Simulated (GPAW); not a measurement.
Fe:

```
Fe
1.0
    -1.44300    1.44300    1.44300
     1.44300   -1.44300    1.44300
     1.44300    1.44300   -1.44300
Fe
1
Direct
  0.00000 0.00000 0.00000
```

```yaml
Program: GPAW 26.7.0
Task: relaxation of cell and atoms
Functional: PBEsol
Dispersion: D3
Potentials_or_basis: PAW data sets generated in the run's folder for this functional
Cutoff: 600 eV
Basis: pw
k_mesh: 13 × 13 × 13
Occupations: fermi-dirac, width 0.05 eV
Spin: collinear spin, ferromagnetic start
Starting_moments: "[3.0] μB"
```

At the start: pressure -20.1 GPa; volume 12.02 Å³/atom.

Q: Where does the relaxation end?

A: Over 4 steps the energy falls by 94.7 meV/atom and the volume is 10.71 Å³/atom (-10.9 %); space group Im-3m (No. 229, to 0.05 Å); moment 2.04 μB per cell.

Step by step:
| step | energy change (eV) | largest force (eV/Å) | pressure (GPa) | volume (Å³) |
| --- | --- | --- | --- | --- |
| 1 | 0.0000 | 0.0000 | -20.06 | 12.02 |
| 2 | -0.0750 | 0.0000 | -10.92 | 11.27 |
| 3 | -0.0928 | 0.0000 | 3.90 | 10.54 |
| 4 | -0.0947 | 0.0000 | -0.29 | 10.71 |

Final structure:
```
CELL_PARAMETERS angstrom
-1.38877 1.38877 1.38877
1.38877 -1.38877 1.38877
1.38877 1.38877 -1.38877
ATOMIC_POSITIONS crystal
Fe 0.00000 0.00000 0.00000
```

Caveat: each step starts from the last one's moments, so a moment once lost doesn't come back; the real-space grid changes only in steps as the cell moves; pairwise dispersion overbinds metals, which lowers pressure and volume.

The PBEsol+D3 cell relaxation behind this took 78 s (wall time) on one thread of Arm Neoverse V1. The host was shared with other jobs, which can slow a run.
